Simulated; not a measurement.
A 6-atom cell of H4NI (Imm2) from a materials database, relaxed with r2SCAN+rVV10, was run under altered settings. All numbers are computed, without spin polarisation but where a row says otherwise.

```
CELL_PARAMETERS angstrom
-2.61445 3.59042 2.47045
2.61445 -3.59042 2.47045
2.61445 3.59042 -2.47045
ATOMIC_POSITIONS crystal
H 0.87024 0.03070 0.16047
H 0.87024 0.70977 0.83953
H 0.22679 0.10908 0.11771
H 0.99137 0.10908 0.88229
I 0.49990 0.99990 0.50000
N 0.99247 0.99247 0.00000
```

The base run's other keys:
```yaml
kpoints:
  mp_grid: { grid: [6, 6, 6] }
hamiltonian:
  xc: pbesol
scf:
  occupations: { method: fixed }
  n_extra_bands: 5
```

It takes 6 iterations with 1819 plane waves at 420 eV and 46 k points, and leaves a mean stress of +1.14 GPa. The gap over this mesh is 3.737 eV. It ran on 4 threads of Intel(R) Xeon(R) Processor @ 2.50GHz (Skylake/Cascade Lake) (shared host).

Outcomes, with energy and stress as changes against the base:

| setting | outcome | ΔF (meV/atom) | Δ mean stress (GPa) | gap on the mesh (eV) | iterations | wall time |
| --- | --- | --- | --- | --- | --- | --- |
| scf.occupations: fermi_dirac 0.05 | converged | 0.0 | 0.00 | 3.737 | 6 | 4.4 s |
| basis.ecutwfc: 250 | converged, warned | +391 | -0.14 | 3.687 | 7 | 2.2 s |
| kpoints.mp_grid.grid: [3, 3, 3] | converged | +1.1 | +0.04 | 3.735 | 6 | 1.6 s |
| kpoints.mp_grid.shift: [0.5, 0.5, 0.5] | converged | 0.0 | 0.00 | 3.994 | 6 | 3.9 s |
| scf.occupations: methfessel_paxton 0.2 | converged | 0.0 | 0.00 | 3.737 | 6 | 4 s |
| scf.occupations: methfessel_paxton 0.001 | converged | 0.0 | 0.00 | 3.737 | 6 | 4.5 s |
| scf.occupations: gaussian 0.2 | converged | 0.0 | 0.00 | 3.737 | 6 | 4.2 s |
| hamiltonian.xc: lda | converged | – | -0.74 | 3.553 | 7 | 4 s |
| scf.occupations: cold 0.001 | converged | 0.0 | 0.00 | 3.737 | 6 | 4.2 s |
| scf.occupations: cold 0.5 | converged | 0.0 | 0.00 | 3.737 | 6 | 4.3 s |
| basis.ecutrho_ratio: 12 | converged | 0.0 | 0.00 | 3.737 | 6 | 4.7 s |
| scf.convergence.dr2_threshold: 0.01 | converged, warned | 0.0 | 0.0 | 3.737 | 6 | 4.6 s |

A dash marks a value that wasn't obtained or can't be compared. Stress is positive in compression. The base took 4 s.

- basis.ecutwfc: 250. 857 plane waves in place of 1819. The free energy moves by +391 meV an atom, the mean stress by -0.14 GPa and the gap on the mesh by -0.050 eV (to 3.687). The basis is too small: these are errors of the cutoff. Warned: cutoff below recommended.
- kpoints.mp_grid.grid: [3, 3, 3]. The free energy moves by +1.1 meV an atom, the mean stress by +0.04 GPa and the gap on the mesh by -0.003 eV (to 3.735). The mesh is too coarse.
- kpoints.mp_grid.shift: [0.5, 0.5, 0.5]. The free energy moves by 0.0 meV an atom, the mean stress by 0.00 GPa and the gap on the mesh by +0.257 eV (to 3.994). The gap changes mostly because other points are sampled; a mesh that misses a band edge overestimates it.
- hamiltonian.xc: lda. The mean stress moves by -0.74 GPa and the gap on the mesh by -0.184 eV (to 3.553). It's another functional on the same cell, so totals aren't comparable.
- scf.convergence.dr2_threshold: 0.01. It converges in 6 iterations, as the base does. Even so loose a threshold leaves the results unchanged here, which can't be counted on. Warned: force scf threshold loose, stress scf threshold loose.

Within 1 meV an atom, 0.1 GPa and 0.005 eV of the base stay: scf.occupations: fermi_dirac 0.05; scf.occupations: methfessel_paxton 0.2; scf.occupations: methfessel_paxton 0.001; scf.occupations: gaussian 0.2; scf.occupations: cold 0.001; scf.occupations: cold 0.5; basis.ecutrho_ratio: 12; scf.convergence.dr2_threshold: 0.01.

Spin-orbit coupling is left out, which matters wherever the heavy atoms make up the band edges.
